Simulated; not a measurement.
# Gd3Sc4Ge4Bi with kpoints.mp_grid.grid changed

All numbers are calculated (PBE, collinear spin, no spin-orbit coupling; PAW set soft_2, 420 eV, k-mesh 4×4×4), not measured. These are the settings of the reference run.

Cell:

```
Gd Bi Ge Sc
1.0
     4.29360    4.29273   -0.00491
    -4.30125    4.30038    0.00143
    -2.15229   -2.14937    7.82293
Gd Bi Ge Sc
3 1 4 4
Direct
  0.67926 0.99938 0.35714
  0.17973 0.49911 0.35644
  0.32526 0.99906 0.64833
  0.83311 0.50052 0.67160
  0.12861 0.99945 0.25506
  0.61883 0.49912 0.23587
  0.87466 0.99957 0.74861
  0.37191 0.49963 0.74401
  0.74890 0.75067 0.99958
  0.25102 0.24843 0.99830
  0.74869 0.24929 0.99941
  0.25162 0.74964 0.99900
```

The reference run of this cell is solved again as a single point with these keys changed:

| key | reference run | changed run |
| --- | --- | --- |
| kpoints.mp_grid.grid | [4, 4, 4] | [2, 2, 2] |

Problem. How far do the results move?

Solution. 

| quantity | reference run | changed run |
| --- | --- | --- |
| energy, changed less reference (meV an atom) | 0 | 39.6 |
| pressure (GPa) | 0.0 | 0.1 |
| largest force (eV/Å) | 0.02 | 0.48 |
| gap on the mesh (eV) | 0.00 | 0.00 |
| moment of the cell (μB) | 22.63 | 22.00 |

The energy moves by 40 meV an atom (0.47 eV for the cell). It took 42 iterations.

Caveats: the reference run: Gd without a U keeps its half-filled shell, but its 4f levels lie too near the Fermi level; the reference run: open f or d shells may hold a state above the lowest; a single point, atoms not relaxed again.

Time and hardware: of two timed runs behind this (inputs of 12 atoms), the shorter took 6.9 s of wall time and the longer 2 min, on 8 threads of AMD EPYC 9R45 (Zen 5). For example: PBE cell relaxation, 2 min. Launch command: `dft run input.yaml --threads 8 --pin off --max-ram 14336MiB --backend cpu --events-out ev --progress --plain --runs-dir out`. The hosts were shared, so the times are rough. The program was a development build.
